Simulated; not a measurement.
**ZnNi: do energies and stresses tell the same story?**

Level of theory: DFT r2SCAN, scalar-relativistic, plane waves, PAW.

Plane waves to 500 eV, a k mesh through Γ of 16×16×14 on the computed 2-atom cell and Gaussian smearing (0.10 eV); no spin polarisation.

Relaxed cell: P4/mmm, a = 2.693 Å, b = 2.693 Å, c = 3.189 Å, α = 90.00°, β = 90.00°, γ = 90.00°, 2 atoms in the primitive cell. Whether it is the stable form of this composition wasn't checked.

Energies at zero smearing and pressures from the stress tensor, at volumes with shape and atoms relaxed:
```csv
V (Å³/atom),E − E(first) (meV/atom),P (GPa)
10.867,0.00,12.18
11.214,-18.97,5.56
11.560,-24.79,0.00
11.907,-19.55,-4.68
12.254,-5.03,-8.60
```

**Question.** Check P = −dE/dV between neighbouring volumes, and get the bulk modulus from the pressures alone.

**Answer.** With 1 eV/Å³ = 160.2 GPa:
```csv
middle V (Å³/atom),−ΔE/ΔV (GPa),mean P (GPa)
11.040,8.764,8.870
11.387,2.687,2.778
11.734,-2.420,-2.342
12.081,-6.708,-6.642
```

The two differ by 0.11 GPa at most. The mean of two end pressures misses the average over a step by about ΔV² P″/12, up to 0.10 GPa here; with that taken off 0.01 GPa remains. Around V = 11.560 Å³/atom, the two neighbours give B = −V ΔP/ΔV = 11.560 × 10.24 / 0.694 = 170.6 GPa, against B0 = 169.8 GPa from the Birch–Murnaghan fit of the energies.

A ferromagnetic start lost its moments in a first run, so spin was left out; other magnetic orders weren't tried.

Wall-clock times with 2 atoms in the input, where recorded: r2SCAN fixed-volume relaxation (4 runs), 37 to 50 s each; r2SCAN single point, 63 s; r2SCAN cell relaxation, 3.3 min. They ran on one thread of Arm Neoverse V2. Launch command: `dft run input.yaml --threads 1 --pin off --max-ram 2560MiB --backend cpu --events-out ev --progress --plain --runs-dir out`. This isn't a like-for-like benchmark. The hosts were shared, and the program was a development build.
